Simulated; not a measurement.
A run of the program is set up as follows.

File input.yaml:

```yaml
crystal:
  lattice:
    - [2.074, -5.74, 0.0]
    - [2.074, 5.74, 0.0]
    - [0.0, 0.0, 4.177]
  atoms:
    - { symbol: Sn, position: [0.12, 0.88, 0.75] }
    - { symbol: Sn, position: [0.88, 0.12, 0.25] }
    - { symbol: S, position: [0.349, 0.651, 0.75] }
    - { symbol: S, position: [0.651, 0.349, 0.25] }
hamiltonian:
  xc: pbesol
  pseudopotentials: { kind: paw }
  dispersion: d4
kpoints:
  mp_grid: { grid: [7, 7, 7] }
scf:
  occupations: { method: fermi_dirac, width: 0.05 }
output:
  forces: true
  stress: true
  eigenvalues: true
  write_density: true
  write_potential: true
  elf: true
  volumetric_format: npy
relax:
  f_tol: 0.01
  max_steps: 40
  cell: { stress_tol: 0.05 }
```

Potentials or basis: built-in PAW.

The run is started by

```bash
$ dft run input.yaml --threads 2 --pin off --max-ram 5632MiB --backend cpu --events-out ev --progress --plain --runs-dir out
```

Q: What does it give for the band gap on the k mesh?

A: 0.06 eV, indirect (least direct gap 0.71 eV).

Q: What does it give for the relaxed volume?

A: 22.31 Å³/atom.

Q: Predict the space group after relaxing (to 0.05 Å).

A: Cmcm (No. 63).

The path:
```csv
step,energy change (eV),largest force (eV/Å),volume (Å³)
1,0.0000,0.4905,99.45
2,-0.1638,0.4391,87.55
3,-0.1871,0.1738,87.76
4,-0.1990,0.0246,90.41
5,-0.2015,0.0405,89.27
6,-0.2017,0.0076,89.23
7,-0.2000,0.0070,89.23
```

Caveat: odd divisions of the mesh miss points on the zone boundary, where band edges often lie, so the gap on the mesh can be too wide; the plane-wave basis is chosen anew once the cell has moved, so the energies of steps on either side of that aren't comparable; spin-orbit coupling is left out, which moves the levels of the heavy elements; the volume moved by -10 % from the deposited cell, more than functionals usually miss; the PAW data sets come from PBE, with cores solved anew for the run's functional, which leaves a small shift of forces and pressure. A k mesh can miss the band edges.

Time and hardware: the PBEsol+D4 cell relaxation behind this (4 atoms in its input) took 42 s of wall time on 2 threads of Intel Xeon at 2.7 GHz, with a peak memory of 0.52 GiB. The host was shared, so the time is rough. The program was a development build.
